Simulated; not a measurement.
Runs of the program on EuCd2P2. The structure is trigonal, space group P-3m1 (No. 164). Conventional cell: a = 4.340 Å, b = 4.340 Å, c = 7.133 Å, α = 90.00°, β = 90.00°, γ = 120.00°. Eu (site symmetry -3m) has 6 P at 3.06 Å as nearest neighbours. Cd (site symmetry 3m) has 4 P at 2.64 to 2.79 Å as nearest neighbours. P (site symmetry 3m) has 4 Cd at 2.64 to 2.79 Å as nearest neighbours. The cell is a database's computed one.

```csv
task,level,spin,U,cutoff (eV),hubbard projectors,double counting,points for each segment of the path,gap on the mesh (eV),pressure (GPa),moment (μB),largest force (eV/Å)
projected density of states,PBEsol+U,"collinear, ferromagnetic start",Eu f U = 1 eV,420,ortho-atomic (the default),fll (the default),-,none,-2.8,6.99,0.03
projected density of states,PBEsol+U,"collinear, ferromagnetic start",Eu f U = 3 eV,420,ortho-atomic (the default),fll (the default),-,0.05,-2.5,7.00,0.03
projected density of states,PBEsol,"collinear, ferromagnetic start",-,420,-,-,-,none,(a),6.97,(b)
band structure,r2SCAN,"collinear, ferromagnetic start",-,500,-,-,14,0.05,-0.3,7.00,0.01
band structure,r2SCAN,"non-collinear, ferromagnetic start, SOC",-,500,-,-,14,none,-0.4,6.97,0.01
```

Alike in all rows: potentials or basis built-in PAW; cell as given; k mesh 7 × 7 × 4; smearing fermi-dirac 0.05 eV.

Task: Fill in the values left out.

Result: (a) -2.9; (b) 0.06.

Caveats: a cell with one magnetic atom can't hold antiferromagnetic order, which such compounds often take; the PAW data sets come from PBE, with cores solved anew for the run's functional, which leaves a small shift of forces and pressure; the magnetic or orbital state may not be the lowest (some runs); spin-orbit coupling is left out, which moves the levels of the heavy elements (some runs); the density of states is complete only up to the lowest level of the last band computed (some runs); without U or exact exchange the f levels are misplaced, which can close gaps and shift moments and volumes (some runs); odd divisions of the mesh miss points on the zone boundary, where band edges often lie, so the gap on the mesh can be too wide (some runs).

A k mesh can miss the band edges, and rows without SOC leave out spin-orbit coupling on Cd, Eu.

A gap of «none» marks a metal or a gap under the smearing width.

Cost: 5 timed runs behind this (inputs of 5 atoms) needed 20 s to 12 min of wall time each (median 28 s), on 2 threads of Intel Xeon Platinum 8259CL (Skylake/Cascade Lake) or Intel Xeon Platinum 8488C (Sapphire Rapids). Among them: r2SCAN band structure, 78 s; r2SCAN band structure with spin-orbit coupling, 12 min. Launch command: `dft run input.yaml --threads 2 --pin off --max-ram 5632MiB --backend cpu --events-out ev --progress --plain --runs-dir out`. The times give a sense of scale, and aren't a controlled comparison. The hosts were shared, and the program was a development build.
